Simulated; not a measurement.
# NbRu: two-dimensional strain map

These are results of DFT PBE, scalar-relativistic, plane waves, PAW, not measurements. Settings: plane waves to 420 eV, k-mesh 16×16×14 (Γ-centred), Gaussian smearing 0.15 eV. No spin polarisation. Energies are free energies at this smearing, counted from the undisturbed cell; pressure is positive in compression.

Reference structure (as given, not relaxed at this level; it stands at 13.0 GPa, and it needn't be the usual structure):

```yaml
crystal:
  lattice:
    - [3.00000, 0.00000, 0.00000]
    - [0.00000, 3.00000, 0.00000]
    - [0.00000, 0.00000, 3.38000]
  atoms:
    - { symbol: Nb, position: [0.00000, 0.00000, 0.00000] }
    - { symbol: Ru, position: [0.50000, 0.50000, 0.50000] }
```

The cell is strained by p along both x and y and by q along z, fractional coordinates fixed. Points are written (p, q). At 13 GPa the given cell is far from its own equilibrium, so these figures belong to a strongly strained crystal.

Energy above the undisturbed cell in meV/atom (a dash: not computed):

```csv
p \ q,-0.050,-0.025,0.000,0.025,0.050
-0.050,534.3,394.0,284.6,?,147.8
-0.025,271.9,–,?,–,–
0.000,104.5,–,0.0,–,-16.9
0.050,-8.2,–,?,–,70.9
```

Task: Fill in the withheld energies.

Result: (-0.050, 0.025): 204.4; (-0.025, 0.000): 100.7; (0.050, 0.000): 1.6.

Cost: 13 of the runs behind this (PBE single point; inputs of 2 atoms) needed 7.9 to 12 s of wall time each (median 8.1 s), on one thread (processor not recorded). The program was a development build.
